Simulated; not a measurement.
Crystal: BaO.

```
Ba O
1.0
     0.00000    2.75000    2.75000
     2.75000    0.00000    2.75000
     2.75000    2.75000    0.00000
Ba O
1 1
Cartesian
  0.0000 0.0000 0.0000
  2.7500 2.7500 2.7500
```

| Quantity | Value |
| --- | --- |
| Program | unnamed code |
| Task | relaxation of cell and atoms |
| Functional | revPBE |
| Potentials or basis | all-electron LAPW, scalar-relativistic |
| Basis error allowed | 0.001 eV/atom |
| k mesh | 8 × 8 × 8 |
| Occupations | fermi-dirac, width 0.05 eV |
| Spin | no spin polarisation |

At the start: volume 20.80 Å³/atom.

Q: How do energy, volume and symmetry change on relaxing?

A: Over 4 steps the energy falls by 20.2 meV/atom and the volume is 22.23 Å³/atom (+6.9 %); space group Fm-3m (No. 225, to 0.05 Å).

The path:
| step | energy change (eV) | largest force (eV/Å) | volume (Å³) |
| --- | --- | --- | --- |
| 1 | 0.0000 | 0.0000 | 41.59 |
| 2 | -0.0403 | 0.0000 | 44.63 |
| 3 | -0.0405 | 0.0000 | 44.45 |
| 4 | -0.0405 | 0.0000 | 44.45 |

Final structure:
```yaml
crystal:
  lattice:
    - [0.00000, 2.81161, 2.81161]
    - [2.81161, 0.00000, 2.81161]
    - [2.81161, 2.81161, 0.00000]
  atoms:
    - { symbol: Ba, position: [0.00000, 0.00000, 0.00000] }
    - { symbol: O, position: [0.50000, 0.50000, 0.50000] }
```

The revPBE cell relaxation behind this (2 atoms in its input) needed 18 s (wall time) on one thread of Arm Neoverse V2, with a peak memory of 0.27 GiB. The command was `dft run input.yaml --threads 1 --pin off --max-ram 3072MiB --backend cpu --events-out ev --progress --plain --runs-dir out`. The host was shared, and the program was a development build.
